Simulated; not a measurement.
The cell is COD entry 1010395, as deposited and not checked against the literature; nothing was relaxed. It is an old determination, and later ones may differ.

Below is the log of a run of the program.

```
Eu: projections on atomic orbitals take those of the free atom [Kr 4d10] 4f7 5s2 5p6 5d0 6s2, of charge +0.00 (hamiltonian.pseudopotentials.projection_atoms); the dataset's partial waves leave at most 1.0e-3 of an orbital's norm unspanned inside its sphere
Eu: output.efg is read without spin–orbit coupling, which moves field gradients at and beside such atoms by some per cent and up to a factor of two; PAW files take it under magnetization.noncollinear and magnetization.spin_orbit
Engine: dft
Pseudopotentials: kind: paw
Pseudopotential: Eu, paw, valence charge 17, recommended cutoff 420 eV (normal)
Pseudopotential: F, paw, valence charge 7, recommended cutoff 420 eV (normal)
Functional definition: PBE
  parameter kappa = 0.804
  parameter beta = 0.06672455060314922
  exchange = pbe_x(kappa = kappa, mu = beta*pi^2/3)
  correlation = pbe_c(beta = beta)
Crystal: 3 atoms, lattice volume = 48.677 Å³
Basis set: ecut = 420 eV, 941 PW (Γ), exchange–correlation on 60×60×60 points (8 copies of the dense FFT grid, shifted against one another)
Bands: 23, of which v1, the nominal top of the filled ones, is band 16 counted from 1 (15 counted from 0)
Symmetry: 48 space group operations
Space group: Fm-3m (ITA 225), of the structure as read, at distance tolerance 3.7e-5 Å
Magnetic group: BNS 225.116 (UNI 1618), of the structure as read, at distance tolerance 3.7e-5 Å
k-points: 56 of 1331
Non-local potential: Eu, projectors of the file, l = 0: 3, l = 1: 2, l = 2: 2, l = 3: 3
Non-local potential: F, projectors of the file, l = 0: 2, l = 1: 2, l = 2: 1
PAW form: soft (Blöchl's): semilocal exchange-correlation on the pseudo side does not see the compensation charge
PAW one-centre angular grid: Eu, 590 points (default); XC on 64 Gauss nodes
PAW one-centre angular grid: F, 110 points (default); XC on 64 Gauss nodes
Initial density: superposition of atomic densities (chi_scale 0.1, normalization cell)
Starting moments: Σ|m| = 7 μB on 1 of 3 sites
Initial wavefunctions: pseudopotential atomic-orbital guess
Functional: x = pbe(κ = 0.804, μ = 0.2195149727645171), c = pbe(β = 0.06672455060314922)
SCF iter   1: F=—  HF=-10388.296543 eV  |F-HF|=—  |Δ(HF+E_count)|=         —  Δρ=6.83e-2 (↑6.83e-2 ↓5.13e-2)  dr2=4.38e0  dr2_m=4.93e-1  M=6.919 μB ∫|m|=6.929 μB  β_m=0.30  ethr=3.10e-3  ⟨swp⟩=5.6  Hψ=10132  notcnv=0
Mixer restart at iter 1: flushing history
preconditioner: auto → Kerker (q_TF=auto, 2.531 Å⁻¹)  [metal: Δε(μ)=0.058 eV  Ē_g=13.223 eV  σ=0.050 eV  W_gap=0.27  n_scr=14 (ndim 8)  ℏωp=26.6 eV  f_vac=0.000  D(μ)=4.86/eV (n_scr^D=58)]
spin=Collinear: Kerker preconditioning applied to the charge; magnetization (m = ρ↑ − ρ↓) channel mixes plain (no charge-response kernel on spin).
SCF iter   2: F=—  HF=-10387.867915 eV  |F-HF|=—  |Δ(HF+E_count)|=   4.29e-1  Δρ=4.09e-2 (↑4.09e-2 ↓2.65e-2)  dr2=1.42e0  dr2_m=2.37e-1  M=6.932 μB ∫|m|=6.942 μB  β_m=0.47  ethr=3.10e-3  ⟨swp⟩=2.4  Hψ=5718  notcnv=0  defer=128
SCF iter   3: F=—  HF=-10388.320835 eV  |F-HF|=—  |Δ(HF+E_count)|=   4.53e-1  Δρ=2.28e-2 (↑2.28e-2 ↓1.08e-2)  dr2=3.28e-1  dr2_m=5.79e-2  M=6.969 μB ∫|m|=6.986 μB  β_m=0.74  ethr=3.10e-3  ⟨swp⟩=3.0  Hψ=5031  notcnv=0  defer=128
SCF iter   4: F=—  HF=-10388.904965 eV  |F-HF|=—  |Δ(HF+E_count)|=   5.84e-1  Δρ=6.95e-3 (↑6.95e-3 ↓5.41e-3)  dr2=1.18e-1  dr2_m=8.29e-4  M=6.995 μB ∫|m|=7.023 μB  β_m=0.82  ethr=1.06e-3  ⟨swp⟩=2.9  Hψ=5761  notcnv=0  defer=125
SCF iter   5: F=—  HF=-10388.925930 eV  |F-HF|=—  |Δ(HF+E_count)|=   2.10e-2  Δρ=7.84e-3 (↑7.84e-3 ↓3.28e-3)  dr2=1.02e-1  dr2_m=3.37e-3  M=6.999 μB ∫|m|=7.036 μB  β_m=0.88  ethr=3.80e-4  ⟨swp⟩=2.8  Hψ=4828  notcnv=0  defer=123
SCF iter   6: F=—  HF=-10388.926081 eV  |F-HF|=—  |Δ(HF+E_count)|=   1.51e-4  Δρ=1.91e-3 (↑1.91e-3 ↓1.84e-3)  dr2=1.42e-2  dr2_m=1.07e-4  M=6.999 μB ∫|m|=7.029 μB  β_m=0.94  ethr=3.30e-4  ⟨swp⟩=3.2  Hψ=5481  notcnv=0  defer=116
SCF iter   7: F=—  HF=-10388.930798 eV  |F-HF|=—  |Δ(HF+E_count)|=   4.72e-3  Δρ=1.87e-3 (↑1.87e-3 ↓6.92e-4)  dr2=4.54e-3  dr2_m=2.82e-4  M=6.999 μB ∫|m|=7.029 μB  β_m=0.97  ethr=4.58e-5  ⟨swp⟩=2.5  Hψ=4650  notcnv=0  defer=114
SCF iter   8: F=—  HF=-10388.934299 eV  |F-HF|=—  |Δ(HF+E_count)|=   3.50e-3  Δρ=3.02e-4 (↑3.02e-4 ↓1.82e-4)  dr2=1.31e-4  dr2_m=7.84e-6  M=6.999 μB ∫|m|=7.029 μB  β_m=0.98  ethr=1.47e-5  ⟨swp⟩=2.1  Hψ=5060  notcnv=0  defer=114
SCF iter   9: F=—  HF=-10388.934745 eV  |F-HF|=—  |Δ(HF+E_count)|=   4.46e-4  Δρ=5.95e-5 (↑5.95e-5 ↓4.45e-5)  dr2=7.17e-6  dr2_m=1.26e-7  M=6.999 μB ∫|m|=7.030 μB  β_m=0.99  ethr=4.21e-7  ⟨swp⟩=2.1  Hψ=4182  notcnv=0  defer=114
SCF iter  10: F=—  HF=-10388.931572 eV  |F-HF|=—  |Δ(HF+E_count)|=   3.17e-3  Δρ=1.99e-5 (↑1.99e-5 ↓8.87e-6)  dr2=3.20e-7  dr2_m=3.81e-8  M=6.999 μB ∫|m|=7.030 μB  β_m=1.00  ethr=2.31e-8  ⟨swp⟩=2.3  Hψ=4283  notcnv=0  defer=114
SCF iter  11: F=—  HF=-10388.931575 eV  |F-HF|=—  |Δ(HF+E_count)|=   3.23e-6  Δρ=1.82e-5 (↑1.82e-5 ↓1.74e-6)  dr2=1.53e-7  dr2_m=3.53e-8  M=6.999 μB ∫|m|=7.030 μB  β_m=1.00  ethr=1.03e-9  ⟨swp⟩=2.4  Hψ=4443  notcnv=0  defer=114
SCF iter  12: F=—  HF=-10388.931575 eV  |F-HF|=—  |Δ(HF+E_count)|=   2.44e-7  Δρ=2.92e-6 (↑2.92e-6 ↓9.47e-7)  dr2=4.04e-9  dr2_m=7.40e-10  M=6.999 μB ∫|m|=7.030 μB  β_m=1.00  ethr=4.92e-10  ⟨swp⟩=2.0  Hψ=4246  notcnv=0  defer=112
SCF iter  13: F=-10388.931575 eV  HF=-10388.931575 eV  |F-HF|=2.87e-10  |Δ(HF+E_count)|=   9.87e-9  Δρ=1.00e-6 (↑1.00e-6 ↓6.68e-7)  dr2=7.20e-10  dr2_m=7.59e-11  M=6.999 μB ∫|m|=7.030 μB  ethr=1.30e-11  ⟨swp⟩=5.8  Hψ=10550  notcnv=0
SCF 1 converged in 13 iterations: F = -10388.931575 eV  dr2 = 7.20e-10
  greatest PAW one-centre occupation: 1.000 electrons in one spin orbital (limit 2), on the Eu atom at site 0 (counted from 0), in its partial waves of l = 0
the search or the solves at the SCF's close seem to have found levels that the self-consistency loop had missed (the run counts 1). By its estimate they hold under 1e-12 electrons; where the run keeps them, the occupations were computed again with them
NSCF: frozen V_eff on 57 k-points
SCF converged after 13 iterations
Magnetization: 6.9986 μB (18.9993 up, 12.0007 down)
Absolute magnetization: 7.0296 μB (∫|ρ↑−ρ↓|, with the PAW one-centre terms)
Spin contamination: 0.0050 ħ² per cell (⟨S²⟩ above its minimum at these occupations)
Per-site moments (μB) at R_I (Å): [(6.72869532944971, 1.0352684183190124), (0.00208521275029033, 1.0352684183190126), (0.0020852127502909413, 1.0352684183190124)]
Free energy (F): -10388.931575 eV
Harris-Foulkes:  -10388.931575 eV  (|F-HF|=2.87e-10)
Internal energy: -10388.927293 eV  (E = F + TS)
E sigma→0 (E₀):  -10388.929434 eV
Entropy (-TS):   -0.004282 eV (-1.427 meV/atom)
Fermi energy:    11.935636 eV
--- Per-component energies (eV) ---
  E_band       = -31.076042
  E_kinetic    = 764.798963
  E_local      = -3025.451331  (includes V_loc(G=0)·N_el)
  E_nonlocal   = 629.335074
  E_hartree    = 1184.720597
  E_xc         = -337.567007
  E_vxc        = -408.387197  (∫ρ·V_xc dr)
  E_paw        = -6793.834527  (= ΣΔE_a)
  E_vpaw       = -360.818595  (= ΣTr[D̂ρ^β])
  E_aug_tail   = 0.004175  (compensation charges beyond the density's cutoff)
  E_ewald      = -2810.933238
  E_smearing   = -0.004282  (= −TS)
  E_closure    = 0.000000  (closes the sum)
  Σ components = -10388.931575   (vs F -10388.931575, Δ=0.00e0)
--- Forces (eV/Å), atoms counted from 1 ---
  atom   1  Eu    -0.00000000     0.00000000    -0.00000000
  atom   2  F     -0.00000000     0.00000000     0.00000000
  atom   3  F      0.00000000    -0.00000000     0.00000000
  max |Σ_I F_I| component: 9.25e-18 eV/Å
--- Stress (GPa, compression-positive) ---
        3.046599      -0.000000       0.000000
        0.000000       3.046599       0.000000
       -0.000000       0.000000       3.046599
  P = ⅓ Tr σ = 3.0466 GPa (30.466 kbar)
--- PAW observables at the nuclei: V_zz in 10²¹ V/m², potentials from the cell's mean, atoms counted from 1 ---
  atom   1  Eu V_zz =    -0.000000   η = 0.0000   by run symmetry: forbidden
            electrostatic potential = -11498.069378 V   contact ρ = 3677694.257340 e/Å³   contact ρ_s (e/Å³): all electrons +5.408877, valence +65.800848
  atom   2  F  V_zz =    +0.000000   η = 0.0000   by run symmetry: forbidden
            electrostatic potential = -740.902085 V   contact ρ = 3126.985684 e/Å³   contact ρ_s (e/Å³): all electrons +0.050378, valence +0.041055
  atom   3  F  V_zz =    +0.000000   η = 0.0000   by run symmetry: forbidden
            electrostatic potential = -740.902085 V   contact ρ = 3126.985684 e/Å³   contact ρ_s (e/Å³): all electrons +0.050378, valence +0.041055
--- Band table (eV; the first three rows and the last of 112) ---
  k-point 0 ↑: bands = ["-30.0921", "-14.5171", "-14.0649", "-8.8875", "-8.8875", "-8.8875", "3.1097", "3.1097", "3.1097", "4.7627", "4.7627", "4.7627", "11.4909", "11.5884", "11.5884", "11.5884", "11.6112", "11.6112", "11.6112", "11.6355", "14.2633", "14.2633", "16.9511"]
  k-point 1 ↑: bands = ["-30.0895", "-14.5304", "-14.0781", "-8.8934", "-8.8934", "-8.8714", "3.1474", "3.1474", "3.1905", "4.6777", "4.7382", "4.7382", "11.5817", "11.5817", "11.5888", "11.5978", "11.6111", "11.6111", "11.6379", "11.7128", "14.2754", "14.2754", "16.8444"]
  k-point 2 ↑: bands = ["-30.0827", "-14.5608", "-14.1196", "-8.9090", "-8.9090", "-8.8265", "3.2506", "3.2506", "3.4076", "4.4727", "4.6720", "4.6720", "11.5590", "11.5632", "11.5632", "11.5898", "11.6131", "11.6131", "11.6461", "12.2979", "14.3078", "14.3078", "16.5812"]
  k-point 55 ↓: bands = ["-26.9246", "-14.4966", "-14.4513", "-6.8212", "-6.5447", "-6.4568", "3.2603", "3.7668", "4.3193", "4.3553", "4.6965", "4.7799", "13.3486", "15.8573", "15.8850", "16.0543", "16.1454", "16.1728", "16.3457", "16.3464", "16.4153", "16.4421", "16.5102"]
--- Löwdin populations: 3 sites ---
  site symbol       q [e]    m [muB]
     0     Eu     16.1541     6.9889
     1      F      7.4014     0.0013
     2      F      7.4014     0.0013
  spilling = 0.001393 (of n_electrons = 31.000000)
--- Bader charges: 3 sites ---
  site symbol  charge [e]  shift [e]    m [muB]
     0     Eu      1.6781     0.0001     6.9288
     1      F     -0.8390     0.0000     0.0349
     2      F     -0.8390     0.0000     0.0349
  estimated error of the sums over rays = 1.0e-4 e
```

The cell and starting positions:

```
CELL_PARAMETERS angstrom
0.00000 2.89800 2.89800
2.89800 0.00000 2.89800
2.89800 2.89800 0.00000
ATOMIC_POSITIONS crystal
Eu 0.00000 0.00000 0.00000
F 0.25000 0.25000 0.25000
F 0.75000 0.75000 0.75000
```

Parts of the input that the log doesn't repeat:

```yaml
  band_path:
    path:
      - [0.0, 0.0, 0.0]
      - [0.5, 0.0, 0.5]
      - [0.625, 0.25, 0.625]
      - [0.375, 0.375, 0.75]
      - [0.0, 0.0, 0.0]
      - [0.5, 0.5, 0.5]
      - [0.5, 0.25, 0.75]
      - [0.5, 0.0, 0.5]
    npoints: 8
output:
  forces: true
  stress: true
  eigenvalues: true
  efg: { contact_densities: true }
  populations: true
  bader: true
  dos: { projected: true, de: 0.2, e_range: [-14, 8] }
```

Question: Write the input that produced this log.

Answer: 
```yaml
crystal:
  lattice:
    - [0.0, 2.898, 2.898]
    - [2.898, 0.0, 2.898]
    - [2.898, 2.898, 0.0]
  atoms:
    - { symbol: Eu, position: [0.0, 0.0, 0.0], spin: 7.0 }
    - { symbol: F, position: [0.25, 0.25, 0.25] }
    - { symbol: F, position: [0.75, 0.75, 0.75] }
magnetization:
  spin_polarized: true
kpoints:
  mp_grid: { grid: [11, 11, 11] }
  band_path:
    path:
      - [0.0, 0.0, 0.0]
      - [0.5, 0.0, 0.5]
      - [0.625, 0.25, 0.625]
      - [0.375, 0.375, 0.75]
      - [0.0, 0.0, 0.0]
      - [0.5, 0.5, 0.5]
      - [0.5, 0.25, 0.75]
      - [0.5, 0.0, 0.5]
    npoints: 8
scf:
  occupations: { method: fermi_dirac, width: 0.05 }
hamiltonian:
  xc: pbe
  pseudopotentials: { kind: paw }
output:
  forces: true
  stress: true
  eigenvalues: true
  efg: { contact_densities: true }
  populations: true
  bader: true
  dos: { projected: true, de: 0.2, e_range: [-14, 8] }
```
This is the input that was run; digits and keys that the log doesn't show could differ in an equivalent one.

Time and hardware: the run behind this (3 atoms in its input) needed 26 s on one thread (processor not recorded). The program was a development build.
